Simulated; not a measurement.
**Electron masses and the choice of a transistor channel**

Plane-wave DFT, r2SCAN, scalar-relativistic PAW potentials, cutoff 500 eV, no spin-orbit coupling; no spin polarisation. Relaxed crystals whose conduction band edge is a single valley at Γ; masses by central differences along the Cartesian axes of the standard setting.

```tsv
crystal	gap (eV)	gap kind	m_x	m_y	m_z (mₑ)
GaAs (F-43m)	0.96	direct	0.052	0.052	0.052
TiO₂ (P4_2/mnm)	2.22	direct	1.18	1.18	0.585
Ga₂S₃ (Cc)	2.33	indirect	0.324	0.324	0.217
ZnS (P6_3mc)	2.78	direct	0.207	0.207	0.178
InP (F-43m)	1.03	direct	0.0745	0.0745	0.0745
NaCuTe (P4/nmm)	1.23	direct	0.138	0.138	0.142
```

**Question.** Take a film 5 nm thick, normal along z, current along x, at 300 K. Work out the injection velocity, the density-of-states capacitance and the confinement shift.

**Answer.** For a non-degenerate gas v_T = √(2k_BT/πm_x) = 5.38×10⁶ cm/s ÷ √(m_x/mₑ); one valley with both spins has C_Q = e²√(m_x m_y)/πħ² = 66.9 μF/cm² × √(m_x m_y)/mₑ; hard walls lift the first subband by ħ²π²/(2m_z t²) = 376 meV nm² ÷ (t² m_z/mₑ).
| crystal | v_T (10⁷ cm/s) | C_Q (μF/cm²) | shift (meV) |
| --- | --- | --- | --- |
| GaAs (F-43m) | 2.36 | 3.5 | 289 |
| TiO₂ (P4_2/mnm) | 0.50 | 78.9 | 26 |
| Ga₂S₃ (Cc) | 0.95 | 21.7 | 69 |
| ZnS (P6_3mc) | 1.18 | 13.8 | 84 |
| InP (F-43m) | 1.97 | 5.0 | 202 |
| NaCuTe (P4/nmm) | 1.45 | 9.2 | 106 |

**Question.** With a gate oxide of 1 nm equivalent thickness (3.45 μF/cm²), which gives the most current per gate overdrive in the ballistic limit?

**Answer.** The gate capacitance is the series value C_G = 1/(1/C_ox + 1/C_Q), and the current goes as C_G v_T: GaAs (F-43m) 1.00, InP (F-43m) 0.98, NaCuTe (P4/nmm) 0.89, ZnS (P6_3mc) 0.80, Ga₂S₃ (Cc) 0.69, TiO₂ (P4_2/mnm) 0.40 (relative). For an isotropic mass C_G v_T peaks where C_Q = C_ox, at about 0.05 mₑ. This measure doesn't part those within 10 % of the top value: GaAs (F-43m), InP (F-43m). C_Q is the degenerate value and v_T the non-degenerate one; at high drain bias only forward-going states fill, which halves C_Q, while degeneracy raises the velocity, so values within about 10 % of each other aren't ranked. Scattering and the charge centroid are left out, and so are side valleys, which confinement lifts less and can make the lowest. Compounds of alkali metals are ruled out in practice, since their ions drift in the gate field. In oxides whose conduction band is of d states, electrons tend to self-trap as polarons, and the band mass says little. Semilocal functionals give gaps too small and so, as a rule, masses too light.

Spin-orbit coupling, left out, matters for the members with heavy elements.

Cost: about 38 core-minutes for the runs cited, on Intel Xeon Platinum 8488C (Sapphire Rapids), Intel Xeon 6975P-C (Granite Rapids), Arm Neoverse V1 and other processors (shared hosts).